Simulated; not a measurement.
Density of states of YAu (Pm-3m, a = 3.604 Å, b = 3.604 Å, c = 3.604 Å, α = 90.00°, β = 90.00°, γ = 90.00°), in states per eV and primitive cell, averaged over bins of 0.4 eV. Method: DFT PBE, scalar-relativistic, plane waves, PAW.

Plane waves to 420 eV, a k mesh through Γ of 12×12×12 on the computed 2-atom cell and Gaussian smearing (0.10 eV); no spin polarisation.

The cell is relaxed at this level. The states (both spins) are summed by tetrahedra on a 18×18×18 mesh at the self-consistent density. Energies are bin centres; the table starts no lower than −8 eV and ends at 6 eV, or lower where the solved bands end.

It is a metal at this level.

```csv
E − E_F (eV),total,Y 4d,Au 5d,Y 5s,Au 6s
-7.15,0.09,0.00,0.00,0.04,0.04
-6.75,0.18,0.00,0.00,0.09,0.08
-6.35,0.28,0.01,0.01,0.12,0.13
-5.95,0.47,0.03,0.06,0.16,0.20
-5.55,2.36,0.35,1.22,0.21,0.53
-5.15,5.80,0.52,4.78,0.19,0.27
-4.75,9.11,0.58,8.31,0.04,0.12
-4.35,6.71,0.25,6.16,0.06,0.20
-3.95,1.93,0.13,1.53,0.08,0.17
-3.55,1.07,0.13,0.62,0.08,0.21
-3.15,1.35,0.27,0.59,0.06,0.41
-2.75,0.61,0.21,0.20,0.02,0.17
-2.35,0.21,0.09,0.03,0.04,0.04
-1.95,0.25,0.10,0.03,0.08,0.03
-1.55,0.46,0.23,0.04,0.12,0.03
-1.15,1.02,0.63,0.07,0.20,0.04
-0.75,1.30,0.77,0.10,0.23,0.04
-0.35,1.37,0.79,0.12,0.22,0.03
0.05,1.19,0.78,0.08,0.07,0.03
0.45,2.18,1.66,0.13,0.03,0.04
0.85,2.13,1.74,0.16,0.01,0.04
1.25,1.66,1.39,0.05,0.04,0.06
1.65,2.11,1.77,0.08,0.10,0.04
2.05,1.88,1.55,0.06,0.09,0.05
2.45,1.66,1.26,0.06,0.12,0.07
2.85,1.22,0.85,0.05,0.11,0.05
3.25,1.73,1.27,0.08,0.11,0.06
3.65,3.38,2.83,0.16,0.07,0.04
4.05,1.03,0.76,0.03,0.03,0.03
4.45,0.42,0.22,0.01,0.07,0.05
```

The columns after the total are the main Löwdin projections on the occupied valence shells of the potentials; 1 other is left out. The rest of the total lies in those, in shells that are empty in the free atom, which aren't projected, and between the atoms.

Spin-orbit coupling is left out, which matters for the bands of heavy elements.

Timing: 3 timed runs behind this needed 5.2 to 52 s of wall time each, on one thread of Intel Xeon at 2.5 GHz (Skylake/Cascade Lake), where recorded. Among them: PBE single point, 52 s. Launch command of the longest: `dft run input.yaml --threads 1 --pin off --max-ram 2560MiB --backend cpu --events-out ev --progress --plain --runs-dir out`. Some hosts were shared with other jobs. The program was a development build.
